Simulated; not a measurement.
Debugging a scan of one input key of ZnSnSb₂, space group P-4m2 (Python API).

`edit_znsnsb2.py`
```python
"""Editing single keys of the input for ZnSnSb2."""

import warnings

import dft
import pandas as pd


def main() -> None:
    warnings.simplefilter("ignore", dft.DeckWarning)

    xtal = (
        dft.Lattice.of([4.485644, 0.0, 0.0], [0.0, 4.485644, 0.0], [0.0, 0.0, 6.275542])
        .atom("Zn", [0.0, 0.0, 0.0])
        .atom("Sn", [0.5, 0.5, 0.5])
        .atom("Sb", [0.0, 0.5, 0.222403])
        .atom("Sb", [0.5, 0.0, 0.777597])
    )

    setup = xtal.calculation()
    setup = setup.functional("LDA")
    setup = setup.pseudopotentials("paw")
    setup = setup.basis(38 * dft.Ry)
    setup = setup.kpoints(4)
    setup = setup.occupations("fixed")
    setup = setup.band_table()
    typed = setup.input()
    rows = []
    for value in [0.1, 0.3, 0.6]:
        edited = typed.set(dft.key.scf.mixing.beta, value)
        report = dft.Session.from_dict(edited).plan().execute().report
        rows.append((value, report["free_energy_ev"], report["n_iterations"], len(report["eigenvalues_ev"][0]) if "eigenvalues_ev" in report else 0))
    print(pd.DataFrame(rows, columns=["beta", "F eV", "iterations", "bands listed"]).round(4).to_string(index=False))


if __name__ == "__main__":
    main()
```

Running `python edit_znsnsb2.py` prints:
```text
RunWarning: iter 1: σ=0 fill of 28 bands saw a band overlap (occupied 7.2391 eV > unoccupied 6.7811 eV) — on an unconverged iterate often a transient of an unconverged empty band; one that stands at [...]
RunWarning: a fill by count may have filled part of one level: at k-index 0 the highest filled band, 7.246414 eV, and the lowest empty band, 7.246414 eV, stand 1.785e-13 eV apart, within the solve's [...]
RunWarning: the bands overlap at the fill by count (28 filled at each k-point of a channel): the highest filled level, 7.246414 eV at k-index 0, stands 0.4781 eV over the lowest empty one, 6.768307 [...]
 beta        F eV  iterations  bands listed
  0.1 -21797.3175           8            34
  0.3 -21797.3175           8            34
  0.6 -21797.3175           7            34
```
(Warnings from the package without file and line, shortened, repeats left out.)

The script ran to its end, but the result can't be trusted. Why?

The fault: fixed occupations, though the bands overlap at this level of theory. The change:

```diff
--- before
+++ after
@@ -24,3 +24,3 @@
     setup = setup.kpoints(4)
-    setup = setup.occupations("fixed")
+    setup = setup.occupations("fermi_dirac", width=0.1)
     setup = setup.band_table()
```

The mended script runs so:

```console
$ python edit_znsnsb2.py
 beta        F eV  iterations  bands listed
  0.1 -21797.3486           8            34
  0.3 -21797.3486           8            34
  0.6 -21797.3486           7            34
```

What to keep in mind:
- Absolute energies stand on the zero of these potentials, so only differences at equal settings mean something. A total without «per atom» is that of the whole cell that was run.
- The mesh is modest for a metal, so energies can be off by several to tens of meV an atom and pressures by half a GPa or more; differences at equal mesh fare better.
- The structure comes from a database of computed cells and needn't be a stable or known phase.
- Finished in 26 s on 1 thread of Intel(R) Xeon(R) Platinum 8259CL CPU @ 2.50GHz (Skylake/Cascade Lake), on a shared host, peak memory 0.54 GiB.
